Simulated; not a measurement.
Calculated with an electronic-structure code: Ga2O3, vacancy hop by nudged elastic band

Input:

```yaml
crystal:
  lattice:
    - [2.5e-07, 6.074778, 6.0e-08]
    - [6.10758094, -1.51869475, -2.0e-08]
    - [1.386122, 0.0, -5.630546]
  atoms:
    - { symbol: Ga, position: [0.04424087, 0.18607181, 0.20270822] }
    - { symbol: Ga, position: [0.45038697, 0.81236755, 0.80029781] }
    - { symbol: Ga, position: [0.33080876, 0.31591983, 0.68328317] }
    - { symbol: Ga, position: [0.17109184, 0.68169586, 0.31098702] }
    - { symbol: O, position: [0.08366944, 0.3292052, 0.89313253] }
    - { symbol: O, position: [0.41603391, 0.66972589, 0.10898033] }
    - { symbol: O, position: [0.08632175, 0.34564595, 0.43630078] }
    - { symbol: O, position: [0.41397516, 0.65207135, 0.56465078] }
    - { symbol: O, position: [0.24934372, 0.98808567, 0.75228588] }
    - { symbol: O, position: [0.25413313, 0.01256779, 0.25629936] }
    - { symbol: Ga, position: [0.54636243, 0.18841631, 0.19920443] }
    - { symbol: Ga, position: [0.95373015, 0.81970705, 0.79226393] }
    - { symbol: Ga, position: [0.83264214, 0.31454729, 0.67911463] }
    - { symbol: O, position: [0.58048857, 0.32510921, 0.89031916] }
    - { symbol: O, position: [0.91946847, 0.67511995, 0.11084705] }
    - { symbol: O, position: [0.59103906, 0.34772776, 0.43433918] }
    - { symbol: O, position: [0.91153033, 0.6532528, 0.56767569] }
    - { symbol: O, position: [0.74684628, 0.98984142, 0.74881224] }
    - { symbol: O, position: [0.74664311, 0.00805183, 0.25532254] }
kpoints:
  mp_grid: { grid: [3, 3, 3] }
magnetization:
  spin_polarized: false
scf:
  occupations: { method: gaussian, width: 0.1 }
hamiltonian:
  pseudopotentials: { kind: paw }
  xc: pbe
basis:
  ecutwfc: 420
neb:
  images: 3
  relax_end_points: true
  climbing: true
  f_tol: 0.05
  max_iterations: 40
  order_check: false
  final_atoms:
    - { symbol: Ga, position: [0.04424087, 0.18607181, 0.20270822] }
    - { symbol: Ga, position: [0.45038697, 0.81236755, 0.80029781] }
    - { symbol: Ga, position: [0.33080876, 0.31591983, 0.68328317] }
    - { symbol: Ga, position: [0.66696456, 0.68101493, 0.31875095] }
    - { symbol: O, position: [0.08366944, 0.3292052, 0.89313253] }
    - { symbol: O, position: [0.41603391, 0.66972589, 0.10898033] }
    - { symbol: O, position: [0.08632175, 0.34564595, 0.43630078] }
    - { symbol: O, position: [0.41397516, 0.65207135, 0.56465078] }
    - { symbol: O, position: [0.24934372, 0.98808567, 0.75228588] }
    - { symbol: O, position: [0.25413313, 0.01256779, 0.25629936] }
    - { symbol: Ga, position: [0.54636243, 0.18841631, 0.19920443] }
    - { symbol: Ga, position: [0.95373015, 0.81970705, 0.79226393] }
    - { symbol: Ga, position: [0.83264214, 0.31454729, 0.67911463] }
    - { symbol: O, position: [0.58048857, 0.32510921, 0.89031916] }
    - { symbol: O, position: [0.91946847, 0.67511995, 0.11084705] }
    - { symbol: O, position: [0.59103906, 0.34772776, 0.43433918] }
    - { symbol: O, position: [0.91153033, 0.6532528, 0.56767569] }
    - { symbol: O, position: [0.74684628, 0.98984142, 0.74881224] }
    - { symbol: O, position: [0.74664311, 0.00805183, 0.25532254] }
```

Launch command:

```bash
dft run input.yaml --threads 4 --pin off --max-ram 8192MiB --backend cpu --events-out ev --progress --plain --runs-dir out
```

Origin of the cell: a database entry, scaled a little.

The cell is 2×1×1 cells of Ga2O3 with one Ga taken out; atom 4 (Ga) hops into the empty site, 3.01 Å away before the end points are relaxed. All atoms were shaken by about 0.02 Å first.

Output (shortened):

```
Warning: neb: disabling space-group detection — the band's intermediate images generally break the endpoint symmetry, so no spatial operation reduces the k-mesh or symmetrises the density, ex […]
Pseudopotentials: kind: paw
Pseudopotential: Ga, paw, valence charge 13, recommended cutoff 420 eV (normal), Ga.paw
Pseudopotential: O, paw, valence charge 6, recommended cutoff 420 eV (normal), O.paw
Functional definition: PBE
  exchange = pbe_x(kappa = kappa, mu = beta*pi^2/3)
  correlation = pbe_c(beta = beta)
parallel-image band execution: 3 concurrent image workers
NEB image 0
Crystal: 19 atoms, lattice volume = 208.906 Å³
Basis set: ecut = 420 eV, 4075 PW (Γ), exchange–correlation on 90×90×80 points (8 copies of the dense FFT grid, shifted against one another)
Bands: 101, of which v1, the nominal top of the filled ones, is band 82 counted from 1 (81 counted from 0)
[… 6 lines left out …]
Initial density: superposition of atomic densities (neutral atoms: chi_scale 0, normalization atom), corrected by the library's trained network
Functional: x = pbe(κ = 0.804, μ = 0.219515), c = pbe(β = 0.066725)
SCF iter   1: F=—  HF=-33286.655501 eV  Δρ=1.49e-2  dr2=4.83e-1  defer=78
SCF iter   2: F=—  HF=-33286.629979 eV  Δρ=8.42e-3  dr2=6.05e-2  defer=157
SCF iter   3: F=—  HF=-33286.626502 eV  Δρ=4.78e-3  dr2=4.87e-2  defer=157
[… 5 lines left out …]
SCF iter   9: F=—  HF=-33286.623992 eV  Δρ=2.48e-5  dr2=1.67e-6  defer=157
SCF iter  10: F=—  HF=-33286.623992 eV  Δρ=1.20e-5  dr2=3.33e-7  defer=157
SCF iter  11: F=-33286.623992 eV  HF=-33286.623992 eV  Δρ=5.00e-6  dr2=6.16e-8
NEB iter   1: max|band force component| = 1.026e2 eV/Å  barrier→ = 21.9022 eV  barrier← = 21.9022 eV  Δτ_max = 0.1991 Å  (67 SCF iters)
NEB iter   2: max|band force component| = 1.768e1 eV/Å  barrier→ = 5.3979 eV  barrier← = 5.3979 eV  Δτ_max = 0.1180 Å  (44 SCF iters)
NEB iter   3: max|band force component| = 1.034e1 eV/Å  barrier→ = 4.2388 eV  barrier← = 4.2388 eV  Δτ_max = 0.1687 Å  (42 SCF iters)
NEB iter   4: max|band force component| = 3.565e0 eV/Å  barrier→ = 3.2048 eV  barrier← = 3.2048 eV  Δτ_max = 0.1634 Å  (45 SCF iters)
NEB iter   5: max|band force component| = 1.523e0 eV/Å  barrier→ = 2.7691 eV  barrier← = 2.7691 eV  Δτ_max = 0.1784 Å  (43 SCF iters)
NEB iter   6: max|band force component| = 1.225e0 eV/Å  barrier→ = 2.5382 eV  barrier← = 2.5382 eV  Δτ_max = 0.0972 Å  (43 SCF iters)
NEB iter   7: max|band force component| = 1.035e0 eV/Å  barrier→ = 2.3820 eV  barrier← = 2.3820 eV  Δτ_max = 0.1739 Å  (37 SCF iters)
NEB iter   8: max|band force component| = 7.507e-1 eV/Å  barrier→ = 2.2123 eV  barrier← = 2.2123 eV  Δτ_max = 0.2000 Å  (43 SCF iters)
NEB iter   9: max|band force component| = 2.443e0 eV/Å  barrier→ = 2.7449 eV  barrier← = 2.7449 eV  Δτ_max = 0.1018 Å  (49 SCF iters)
NEB iter  10: max|band force component| = 6.403e-1 eV/Å  barrier→ = 2.2438 eV  barrier← = 2.2438 eV  Δτ_max = 0.1985 Å  (47 SCF iters)
[… 21 lines left out …]
NEB iter  32: max|band force component| = 9.833e-2 eV/Å  barrier→ = 2.1814 eV  barrier← = 2.1814 eV  CI = image 2  Δτ_max = 0.0405 Å  (33 SCF iters)
NEB iter  33: max|band force component| = 1.159e-1 eV/Å  barrier→ = 2.1721 eV  barrier← = 2.1721 eV  CI = image 2  Δτ_max = 0.0446 Å  (35 SCF iters)
NEB iter  34: max|band force component| = 1.147e-1 eV/Å  barrier→ = 2.1610 eV  barrier← = 2.1610 eV  CI = image 2  Δτ_max = 0.0519 Å  (36 SCF iters)
NEB iter  35: max|band force component| = 2.577e-1 eV/Å  barrier→ = 2.1499 eV  barrier← = 2.1499 eV  CI = image 2  Δτ_max = 0.0258 Å  (37 SCF iters)
NEB iter  36: max|band force component| = 2.697e-1 eV/Å  barrier→ = 2.1425 eV  barrier← = 2.1425 eV  CI = image 2  Δτ_max = 0.0129 Å  (37 SCF iters)
NEB iter  37: max|band force component| = 1.295e-1 eV/Å  barrier→ = 2.1453 eV  barrier← = 2.1453 eV  CI = image 2  Δτ_max = 0.0257 Å  (34 SCF iters)
NEB iter  38: max|band force component| = 9.538e-2 eV/Å  barrier→ = 2.1467 eV  barrier← = 2.1467 eV  CI = image 2  Δτ_max = 0.0144 Å  (34 SCF iters)
NEB iter  39: max|band force component| = 8.364e-2 eV/Å  barrier→ = 2.1434 eV  barrier← = 2.1434 eV  CI = image 2  Δτ_max = 0.0366 Å  (30 SCF iters)
NEB iter  40: max|band force component| = 7.467e-2 eV/Å  barrier→ = 2.1370 eV  barrier← = 2.1370 eV  CI = image 2  Δτ_max = 0.0297 Å  (36 SCF iters)
Error: NEB band did not converge after 40 iterations: max|band force component| = 7.47e-2 eV/Å (threshold 5.0e-2); raise `neb.max_iterations` in a new run, which can start from the last band […]
  atom  18  O     -0.021192    -0.107904     0.031662
  atom  19  O      0.036813     0.141978     0.072904
  max |Σ_I F_I| component: 6.94e-5 eV/Å
  k-point 0: bands = ["-12.0917", "-11.0095", "-10.8324", "-10.7937", "-10.6605", "-10.5964", "-10.5601", "-10.3416", "-10.2519", "-10.0231", "-9.8548", "-9.7434", "-6.1186", "-6.0997", "-6.0 […]
  k-point 1: bands = ["-11.8609", "-11.1355", "-10.8948", "-10.7376", "-10.6980", "-10.6360", "-10.5642", "-10.4768", "-10.3069", "-9.9816", "-9.8202", "-9.7682", "-6.0995", "-6.0840", "-6.07 […]
  k-point 2: bands = ["-11.9862", "-11.1897", "-10.8654", "-10.8169", "-10.6800", "-10.5434", "-10.5016", "-10.3420", "-10.2472", "-10.0178", "-9.8534", "-9.7397", "-6.1224", "-6.0955", "-6.0 […]
  k-point 13: bands = ["-11.6728", "-11.0654", "-10.9671", "-10.8905", "-10.7617", "-10.6503", "-10.5545", "-10.4779", "-10.3152", "-9.9793", "-9.8529", "-9.7790", "-6.1032", "-6.0880", "-6.0 […]
Error: NEB band did not converge after 40 iterations: max|band force component| = 7.47e-2 eV/Å (threshold 5.0e-2); raise `neb.max_iterations` in a new run, which can start from the last band […]
```

The run did not converge.

Caveats: the k mesh is coarse if the cell is a metal; a small cell with a neutral vacancy and no spin, whose shape can make like sites unlike; the cell is held at a rescaled volume, and strain moves barriers; the hop was drawn among near neighbours and need not be the easiest path; few images and a loose tolerance, and neither the top nor the ends were tested for their order.

The run took 7.8 min on 4 threads of AMD EPYC 9R45 96-Core Processor (Zen 5) (shared host), peak memory 1.8 GiB, from the program's own first density.
